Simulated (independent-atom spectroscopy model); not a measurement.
Simulated microprobe data: single-scattering Monte Carlo (8000 tracks, Dirac elastic cross sections, Joy-Luo stopping), k-ratios against notional pure-element standards, absorption on the way out, no fluorescence or Coster-Kronig feeding. H to Be give no line.

Q: At 20 keV and take-off angle 40° a compound of density 4.839 g/cm³ gives the k-ratios K Kα 0.171, Ag Lα 0.434, Se Lα 0.231. It holds only these elements. What is its simplest formula?

A: The composition follows by iterating the matrix correction: KAgSe, with mass fractions K 17.3 %, Ag 47.7 %, Se 34.9 %. The matrix corrections, mass fraction over k-ratio, are K 1.01, Ag 1.10, Se 1.51; the escaping fractions of the generated X-rays are K 0.81, Ag 0.77, Se 0.43.

Run: 0.96 s of CPU time on 1 thread of Intel(R) Xeon(R) Processor @ 2.60GHz (shared host), peak memory 0.87 GiB. The time includes the standards where they had not yet been cached.
